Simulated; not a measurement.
YC2 (I4/mmm): electronic heat capacity and spin susceptibility from the density of states

Level of theory: DFT PBE, scalar-relativistic, plane waves, PAW.

Cutoff 420 eV; k points 16×16×16 on the computed 3-atom cell (Γ-centred); Gaussian smearing, width 0.10 eV; no spin polarisation.

Relaxed cell: I4/mmm, a = 3.677 Å, b = 3.677 Å, c = 6.194 Å, α = 90.00°, β = 90.00°, γ = 90.00°, 3 atoms in the primitive cell. Whether it is the stable form of this composition wasn't checked.

The density of states at the Fermi level is 0.774 states/eV in the cell of 3 atoms (1 formula unit; both spins, tetrahedra on a 24×24×24 mesh).

Problem. What Sommerfeld coefficient and Pauli susceptibility does this give?

Solution. Per formula unit N(E_F) = 0.774 states/eV. γ = (π²/3) k_B² N(E_F) N_A = 2.357 mJ/(mol K²) per state/eV, so γ = 1.8 mJ/(mol K²), a mole of formula units. χ_P = μ_B² N(E_F) N_A = 3.23×10⁻⁵ emu/mol per state/eV gives 2.5×10⁻⁵ emu/mol. This is the bare band result: a measured γ of the same phase is as a rule larger by a factor 1 + λ from phonons and spin fluctuations, the spin part of χ is larger by the Stoner factor, and a measured χ also holds orbital and core terms. N(E_F) at one energy is sensitive to the mesh where the density of states has sharp peaks.

Time and hardware: a run of the PBE single point behind this (3 atoms in its input) took 34 s on one thread of Intel Xeon 6975P-C (Granite Rapids). Command: `dft run input.yaml --threads 1 --pin off --max-ram 2560MiB --backend cpu --events-out ev --progress --plain --runs-dir out`. The host was shared, so the time is rough. The program was a development build.
